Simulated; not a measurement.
## RbAu: the effect of functional

Crystal: RbAu.

```
CELL_PARAMETERS angstrom
4.04261 0.00000 0.00000
0.00000 4.04261 0.00000
0.00000 0.00000 4.04261
ATOMIC_POSITIONS crystal
Au 0.00000 0.00000 0.00000
Rb 0.50000 0.50000 0.50000
```

The cell isn't the ideal one: volume scaled by 0.96.

Alike in all runs:

| Item | Value |
| --- | --- |
| Program | unnamed code |
| Task | single point |
| Potentials or basis | built-in PAW |
| k mesh | 7 × 7 × 7 |
| Occupations | fermi-dirac, width 0.05 eV |
| Spin | no spin polarisation |

```csv
functional,cutoff,gap on the mesh (eV),pressure (GPa)
LDA,420 eV (not typed: the program's choice for these potentials),1.01,-1.8
PBEsol,420 eV (not typed: the program's choice for these potentials),?,?
r2SCAN,500 eV (not typed: the program's choice for these potentials),1.33,0.7
```

Problem. What does the run with functional PBEsol give?

Solution. gap on the mesh 1.02 eV; pressure -0.2 GPa.

Caveats: odd divisions of the mesh miss points on the zone boundary, where band edges often lie, so the gap on the mesh can be too wide; spin-orbit coupling is left out, which moves the levels of the heavy elements; the PAW data sets come from PBE, with cores solved anew for the run's functional, which leaves a small shift of forces and pressure.

A k mesh can miss the band edges.

Runs at the PBE level aren't shown here.

Wall times with 2 atoms in the input: LDA single point, 1.2 s; r2SCAN single point, 2.1 s; PBEsol single point, 4.9 s. They ran on 2 threads of Intel Xeon Platinum 8259CL (Skylake/Cascade Lake). Launch command: `dft run input.yaml --threads 2 --pin off --max-ram 5632MiB --backend cpu --events-out ev --progress --plain --runs-dir out`. This isn't a like-for-like benchmark. The hosts were shared, and the program was a development build.
